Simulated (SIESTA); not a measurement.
Crystal: ThSi2.

```
CELL_PARAMETERS angstrom
3.98500 0.00000 0.00000
-1.99250 3.45111 0.00000
0.00000 0.00000 4.22000
ATOMIC_POSITIONS crystal
Th 0.00000 0.00000 0.00000
Si 0.66667 0.33333 0.50000
Si 0.33333 0.66667 0.50000
```

| Property | Result |
| --- | --- |
| Program | SIESTA 5.4.2 |
| Task | single point |
| Functional | PBE |
| Potentials or basis | PseudoDojo 0.4 standard with unnamed-code NC actinides (PBE files) |
| Basis | DZP (energy shift 0.003 Ry; two zetas on semicore shells) |
| Grid cutoff | 800 Ry |
| Energy shift | 0.003 Ry |
| k mesh | 8 × 8 × 6 |
| Occupations | fermi-dirac, width 0.05 eV |
| Spin | no spin polarisation |

On this cell: pressure 12.6 GPa; largest force under 0.003 eV/Å; band gap on the k mesh none (metal or under the smearing width).

The same run follows on a disturbed copy (atoms moved at random, drawn with an rms of 0.05 Å):

```
Th Si
1.0
     3.98500    0.00000    0.00000
    -1.99250    3.45111    0.00000
     0.00000    0.00000    4.22000
Th Si
1 2
Direct
  0.99729 0.98693 0.98934
  0.67387 0.32991 0.49725
  0.34101 0.67108 0.49494
```

Task: What does the disturbed cell give?

Result: The energy (extrapolated to zero smearing) moves by +6.4 meV/atom; pressure 12.8 GPa; largest force 0.528 eV/Å; band gap on the k mesh none (metal or under the smearing width).

Forces on the atoms (eV/Å):
```
Th   0.084  0.278  0.441
Si  -0.194  0.188 -0.248
Si   0.108 -0.465 -0.196
```

Stress tensor (GPa, compression positive):
```
15.33  0.31  0.05
 0.31 16.54  0.17
 0.05  0.17  6.62
```

Caveats: short orbitals over semicore shells can move pressures by several GPa; the valence orbitals were made in a potential fitted to the semicore shell under them, which widens gaps by tenths of an eV or more; spin-orbit coupling is left out, which moves the levels of the heavy elements; the basis of atomic orbitals isn't converged, which shifts pressures, moduli and gaps.

Timing: of two timed runs behind this (PBE single point; inputs of 3 atoms), the shorter took 2.1 min of wall time and the longer 2.3 min, on one thread of Arm Neoverse V2. Launch command: `siesta < ThSi2.fdf > ThSi2.out 2>&1`. The hosts were shared, so the times are rough.
